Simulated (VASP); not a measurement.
SrFeO3:

```xyz
5
Lattice="3.8288 0.0000 0.0000 0.0000 3.8288 0.0000 0.0000 0.0000 3.8288" Properties=species:S:1:pos:R:3 pbc="T T T"
Sr    0.0000    0.0000    0.0000
Fe    1.9144    1.9144    1.9144
O     1.9144    1.9144    0.0000
O     1.9144    0.0000    1.9144
O     0.0000    1.9144    1.9144
```

The cell is a database's computed one.

Base run:

| Quantity | Value |
| --- | --- |
| Program | VASP 6.6.1 |
| Functional | AM05 |
| Potentials or basis | VASP PAW PBE potentials, release 64 (Sr_sv, Fe, O) |
| Cutoff | 520 eV |
| k mesh | 5 × 5 × 5 |
| Occupations | fermi-dirac, width 0.05 eV |
| Spin | collinear spin, ferromagnetic start |
| Starting moments | [0.0, 3.0, 0.0, 0.0, 0.0] μB |

Its results: pressure -5.1 GPa; net moment 3.10 μB per cell; site moments Sr +0.01; Fe +2.57; O +0.12 μB.

After a change of settings the same cell gave: pressure -12.0 GPa; net moment 3.09 μB per cell; site moments Sr +0.01; Fe +2.50; O +0.13 μB. Which change was it?
A. functional from AM05 to r2SCAN; further incar settings from ALGO = Fast; EDIFF = 1e-07 to ALGO = Normal; EDIFF = 1e-07
B. functional from AM05 to LDA; potentials or basis from VASP PAW PBE potentials, release 64 (Sr_sv, Fe, O) to VASP PAW LDA potentials, release 64 (Sr_sv, Fe, O)
C. functional from AM05 to TPSS; further incar settings from ALGO = Fast; EDIFF = 1e-07 to ALGO = Normal; EDIFF = 1e-07
D. functional from AM05 to PBEsol

B.

Caveats: a cell with one magnetic atom can't hold antiferromagnetic order, which such compounds often take; the PAW data sets were made with another functional, which shifts forces and pressure a little (some runs).

Runs at the PBE level aren't shown here.

Run times: 10 timed runs behind this (inputs of 5 atoms) took 1.9 to 7.6 min of wall time each (median 3.4 min), on one MPI rank of Intel Xeon Platinum 8559C (Emerald Rapids). Among them: PBEsol band structure, 1.9 min; LDA band structure, 2 min; AM05 band structure, 3.1 min; r2SCAN band structure, 4.3 min; SCAN band structure, 7.2 min; TPSS band structure, 7.6 min. Launch command: `mpirun -np 1 vasp_std > vasp.out`. Each time covers all that its run computed. The hosts were shared with other jobs.
